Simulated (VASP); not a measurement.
YF3: electric field gradients with PBE

Crystal: YF3.

```
Y F
1.0
     6.38818    0.00000    0.00000
     0.00000    6.85620    0.00000
     0.00000    0.00000    4.35540
Y F
4 12
Direct
  0.63083 0.75000 0.93670
  0.86917 0.25000 0.43670
  0.13083 0.75000 0.56330
  0.36917 0.25000 0.06330
  0.16554 0.43706 0.38136
  0.33446 0.56294 0.88136
  0.66554 0.06294 0.11864
  0.83446 0.93706 0.61864
  0.52183 0.25000 0.58598
  0.97817 0.75000 0.08598
  0.02183 0.25000 0.91402
  0.47817 0.75000 0.41402
  0.16554 0.06294 0.38136
  0.33446 0.93706 0.88136
  0.66554 0.43706 0.11864
  0.83446 0.56294 0.61864
```

The cell is a database's computed one.

| Property | Result |
| --- | --- |
| Program | VASP 6.6.1 |
| Task | electric field gradients |
| Functional | PBE |
| Potentials or basis | VASP PAW PBE potentials, release 64 (Y_sv, F) |
| Cutoff | 520 eV |
| k mesh | 3 × 3 × 5 |
| Occupations | fermi-dirac, width 0.02 eV |
| Spin | no spin polarisation |
| Dipole correction | no |
| Further INCAR settings | LREAL = Auto; ALGO = Fast; EDIFF = 1e-08; NBANDS = 78 |

* Pressure: 4.0 GPa
* Largest force: 0.031 eV/Å
* Band gap on the k mesh: 7.93 eV, indirect (least direct gap 7.94 eV)

Forces in eV/Å, atoms in the order of the input:
```
Y    0.006  0.000  0.020
Y   -0.006  0.000  0.020
Y    0.006  0.000 -0.020
Y   -0.006  0.000 -0.020
F    0.005 -0.003  0.000
F   -0.005  0.003  0.000
F    0.005  0.003  0.000
F   -0.005 -0.003  0.000
F   -0.001  0.000  0.031
F    0.001  0.000  0.031
F   -0.001  0.000 -0.031
F    0.001  0.000 -0.031
F    0.005  0.003  0.000
F   -0.005 -0.003  0.000
F    0.005 -0.003  0.000
F   -0.005  0.003  0.000
```

Stress tensor (GPa, compression positive):
```
3.88 0.00 0.00
0.00 4.06 0.00
0.00 0.00 4.16
```

Levels at points of the mesh, in eV from the valence-band top:
| k point | band 60 | band 61 | band 62 | band 63 | band 64 | band 65 | band 66 | band 67 | band 68 | band 69 |
| --- | --- | --- | --- | --- | --- | --- | --- | --- | --- | --- |
| (0.00, 0.00, 0.00) | -0.27 | -0.16 | -0.12 | -0.07 | -0.04 | 7.97 | 8.21 | 8.26 | 8.42 | 8.60 |

Electric field gradients, principal values (V/Å²):
| atom | Vxx | Vyy | Vzz |
| --- | --- | --- | --- |
| 1 Y | -16.663 | -43.372 | 60.035 |
| 2 Y | -16.663 | -43.372 | 60.035 |
| 3 Y | -16.663 | -43.372 | 60.035 |
| 4 Y | -16.663 | -43.372 | 60.035 |
| 5 F | 13.501 | 38.689 | -52.189 |
| 6 F | 13.501 | 38.689 | -52.189 |
| 7 F | 13.501 | 38.689 | -52.189 |
| 8 F | 13.501 | 38.689 | -52.189 |
| 9 F | 17.412 | 38.707 | -56.119 |
| 10 F | 17.412 | 38.707 | -56.119 |
| 11 F | 17.412 | 38.707 | -56.119 |
| 12 F | 17.412 | 38.707 | -56.119 |
| 13 F | 13.501 | 38.689 | -52.189 |
| 14 F | 13.501 | 38.689 | -52.189 |
| 15 F | 13.501 | 38.689 | -52.189 |
| 16 F | 13.501 | 38.689 | -52.189 |

Wall time 18 min on 1 thread of Intel(R) Xeon(R) Platinum 8488C (Sapphire Rapids), with other jobs on the host, peak memory 0.36 GiB.

Caveat: an odd mesh through Γ misses points on the zone boundary, where band edges often lie. A hybrid or GW would open this gap; PBE tends to underestimate it.
